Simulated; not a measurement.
**AlCu3 (Pmmn), rigid cleavage**

Method: DFT PBEsol, scalar-relativistic, plane waves, PAW. The runs took a 420 eV cutoff, a Γ-centred 9×8×5 mesh and Gaussian smearing (0.15 eV). No spin polarisation. Energies are free energies at this smearing, counted from the undisturbed cell; pressure is positive in compression.

Zero of the scan (relaxed at this level; it needn't be the usual structure):

```yaml
crystal:
  lattice:
    - [-4.17564, 0.00000, 0.00000]
    - [0.00000, -5.11832, 0.00000]
    - [0.00000, 0.00000, 8.94544]
  atoms:
    - { symbol: Al, position: [0.00000, 0.00000, 0.20811] }
    - { symbol: Al, position: [0.00000, 0.00000, 0.70811] }
    - { symbol: Al, position: [0.50000, 0.50000, 0.04389] }
    - { symbol: Al, position: [0.50000, 0.50000, 0.54389] }
    - { symbol: Cu, position: [0.00000, 0.50000, 0.21004] }
    - { symbol: Cu, position: [0.00000, 0.50000, 0.71004] }
    - { symbol: Cu, position: [0.50000, 0.00000, 0.04196] }
    - { symbol: Cu, position: [0.50000, 0.00000, 0.54196] }
    - { symbol: Cu, position: [0.00000, 0.74898, 0.95795] }
    - { symbol: Cu, position: [0.00000, 0.74898, 0.45795] }
    - { symbol: Cu, position: [0.00000, 0.25102, 0.95795] }
    - { symbol: Cu, position: [0.00000, 0.25102, 0.45795] }
    - { symbol: Cu, position: [0.50000, 0.75102, 0.29405] }
    - { symbol: Cu, position: [0.50000, 0.75102, 0.79405] }
    - { symbol: Cu, position: [0.50000, 0.24898, 0.29405] }
    - { symbol: Cu, position: [0.50000, 0.24898, 0.79405] }
```

The cut lies on the cell's a–b face, a (0 0 1) plane (indices in the standard cell, whose axes needn't be the Cartesian ones shown) of area 21.37 Å², between layers 0.75 Å apart. Vector c is lengthened by d along the normal with the atoms' Cartesian places fixed: one unrelaxed cut a cell. The cell is metallic on the mesh throughout.

| d (Å) | energy (J/m²) |
| --- | --- |
| 0.00 | 0.00 |
| 0.50 | 0.71 |
| 1.00 | 1.83 |
| 3.00 | 4.35 |

Question: Predict the traction dE/dd (GPa) at each point.

Answer:
| d (Å) | traction dE/dd (GPa) |
| --- | --- |
| 0.00 | 0.3 |
| 0.50 | 21.2 |
| 1.00 | 22.1 |
| 3.00 | 4.4 |

Cost: 4 runs of about 24 core-minutes in all, on Arm Neoverse V1 (shared hosts).